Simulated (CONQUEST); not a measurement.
ZnS:

```xyz
4
Lattice="3.8212 0.0000 0.0000 0.0000 3.8212 0.0000 0.0000 0.0000 5.4040" Properties=species:S:1:pos:R:3 pbc="T T T"
Zn    0.0000    1.9106    1.3510
Zn    1.9106    0.0000    4.0530
S     0.0000    0.0000    0.0000
S     1.9106    1.9106    2.7020
```

Program: CONQUEST 1.3. Alike in all runs: task single point; cell as given.

Task: Order these runs on this cell by their band gap on the k mesh, lowest first.
A. level PBE; potentials or basis PseudoDojo NC PBE, DZ, grid cutoff 120 Ha; spin off; k mesh 7 × 7 × 5; smearing fermi-dirac 0.05 eV
B. level PBE; potentials or basis PseudoDojo NC PBE, SZP, grid cutoff 120 Ha; spin off; k mesh 4 × 4 × 3; smearing fermi-dirac 0.05 eV
C. level PBE; potentials or basis PseudoDojo NC PBE, SZ, grid cutoff 120 Ha; spin off; k mesh 7 × 7 × 5; smearing fermi-dirac 0.05 eV
D. level LDA; potentials or basis PseudoDojo NC LDA, SZP, grid cutoff 120 Ha; spin collinear, zero start; k mesh 5 × 5 × 4; smearing fermi-dirac 0.027 eV

Result: C (1.53 eV), A (2.09 eV), D (2.26 eV), B (2.48 eV).

Caveats: the atomic basis is small; an odd mesh through Γ misses points on the zone boundary, where band edges often lie; the basis of atomic orbitals isn't converged, which shifts pressures, moduli and gaps; the run breaks the cell's symmetry a little (some runs).

A k mesh can miss the band edges, odd and even meshes differently.

Wall time of the runs: PBE single point (3 runs), 9.1 to 22 s each; LDA single point, 20 s. They ran on one thread of AMD EPYC 7R43 (Zen 3) or Intel Xeon Platinum 8559C (Emerald Rapids). Launch command: `Conquest`. This isn't a like-for-like benchmark. The hosts were shared with other jobs, which can slow a run.
